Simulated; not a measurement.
Deforming LaZn

```
CELL_PARAMETERS angstrom
3.75000 0.00000 0.00000
0.00000 3.75000 0.00000
0.00000 0.00000 3.75000
ATOMIC_POSITIONS crystal
La 0.50000 0.50000 0.50000
Zn 0.00000 0.00000 0.00000
```

Atom numbers follow the list: La1, Zn2.

The cell is COD entry 9008827, as deposited and not checked against the literature; nothing was relaxed.

No spin–orbit coupling, which matters for the heavy atoms here.

Theory: DFT, PBE, all-electron LAPW, scalar-relativistic.

Settings: a Γ-centred 9×9×9 k mesh, Fermi–Dirac smearing of 0.05 eV, basis error target 1 meV/atom, no spin polarisation.

The unchanged cell is at 0.66 GPa, so energy changes include a term −P ΔV where the volume moves.

In a metal, stresses and small energies carry noise from the k mesh.

x, y and z are the Cartesian axes of the cell as listed; fractional coordinates follow a strain, and an engineering shear is twice the off-diagonal strain component.

With this change (z strained by +3 % at fixed volume), what becomes of the energy and stress?

Energy change +3 meV/atom; stress change (xx, yy, zz, yz, xz, xy) 0.38, 0.38, -0.88, 0.00, 0.00, 0.00 GPa, compression positive.

With this change (x and y strained by -4 %, z held), what becomes of the energy and stress?

Energy change +39 meV/atom; stress change (xx, yy, zz, yz, xz, xy) 4.96, 4.96, 3.99, 0.00, 0.00, 0.00 GPa, compression positive.

With this change (atom 1 (La) moved by (0.0693, 0.0693, 0.0693) Å), what becomes of the energy and stress and forces?

Energy change +8 meV/atom; stress change (xx, yy, zz, yz, xz, xy) 0.16, 0.16, 0.16, 0.13, 0.13, 0.13 GPa, compression positive; change of the force on La1 (-0.148, -0.148, -0.148) eV/Å.

What force constant does this one finite step give for La1 along its displacement (all its periodic images move with it)?

k = −ΔF·u/|u|² = 2.14 eV/Å², so the force pulls the atom back.

Timing: 4 timed runs behind this (inputs of 2 atoms) took 21 to 45 s of wall time each, on one thread of Arm Neoverse V1 or Intel Xeon Platinum 8259CL (Skylake/Cascade Lake). Launch command: `dft run input.yaml --threads 1 --pin off --max-ram 2048MiB --backend cpu --events-out ev --progress --plain --runs-dir out`. The hosts were shared, so the times are rough. The program was a development build.
